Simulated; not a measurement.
# NiCl₂: do energies and stresses tell the same story?

Method: DFT PBE+D3(BJ), scalar-relativistic, plane waves, PAW.

Cutoff 420 eV; k points 10×10×6 on the computed 3-atom cell (Γ-centred); Gaussian smearing, width 0.02 eV; collinear spin from starting moments 1.62 0.23 0.23 μB.

Relaxed cell: R-3m, a = 3.453 Å, b = 3.453 Å, c = 17.177 Å, α = 90.00°, β = 90.00°, γ = 120.00°, 3 atoms in the primitive cell. Whether it is the stable form of this composition wasn't checked.

Energies at zero smearing and pressures from the stress tensor, at volumes with shape and atoms relaxed:
```json
{"V (Å³/atom)": "17.348", "E − E(first) (meV/atom)": "0.00", "P (GPa)": "5.23"}
{"V (Å³/atom)": "17.940", "E − E(first) (meV/atom)": "-15.66", "P (GPa)": "3.34"}
{"V (Å³/atom)": "18.531", "E − E(first) (meV/atom)": "-25.16", "P (GPa)": "1.88"}
{"V (Å³/atom)": "19.122", "E − E(first) (meV/atom)": "-29.96", "P (GPa)": "0.79"}
{"V (Å³/atom)": "19.714", "E − E(first) (meV/atom)": "-31.31", "P (GPa)": "0.00"}
{"V (Å³/atom)": "20.305", "E − E(first) (meV/atom)": "-30.22", "P (GPa)": "-0.55"}
{"V (Å³/atom)": "20.897", "E − E(first) (meV/atom)": "-27.58", "P (GPa)": "-0.86"}
{"V (Å³/atom)": "21.685", "E − E(first) (meV/atom)": "-22.73", "P (GPa)": "-1.06"}
```

Task: Check P = −dE/dV between neighbouring volumes, and get the bulk modulus from the pressures alone.

Result: With 1 eV/Å³ = 160.2 GPa:
| middle V (Å³/atom) | −ΔE/ΔV (GPa) | mean P (GPa) |
| --- | --- | --- |
| 17.644 | 4.242 | 4.283 |
| 18.235 | 2.574 | 2.610 |
| 18.827 | 1.301 | 1.337 |
| 19.418 | 0.364 | 0.395 |
| 20.009 | -0.295 | -0.277 |
| 20.601 | -0.714 | -0.706 |
| 21.291 | -0.985 | -0.959 |

The two differ by 0.04 GPa at most. The mean of two end pressures misses the average over a step by about ΔV² P″/12, up to 0.04 GPa here; with that taken off 0.01 GPa remains. Around V = 19.714 Å³/atom, the two neighbours give B = −V ΔP/ΔV = 19.714 × 1.34 / 1.183 = 22.4 GPa, against B0 = 21.3 GPa from the Birch–Murnaghan fit of the energies, which describes these points poorly (B0' = 11.5).

The cell holds one magnetic atom, so it can only be ferromagnetic; an antiferromagnetic order may lie lower.

Only this magnetic start was tried.

Run times: 9 of the runs behind this (inputs of 3 atoms) needed 55 to 90 s of wall time each (median 62 s), on one thread of Intel Xeon 6975P-C (Granite Rapids). Among them: PBE+D3(BJ) fixed-volume relaxation (7 runs), 56 to 90 s each; PBE+D3(BJ) cell relaxation, 65 s. Launch command: `dft run input.yaml --threads 1 --pin off --max-ram 2560MiB --backend cpu --events-out ev --progress --plain --runs-dir out`. This isn't a like-for-like benchmark. The hosts were shared, and the program was a development build.
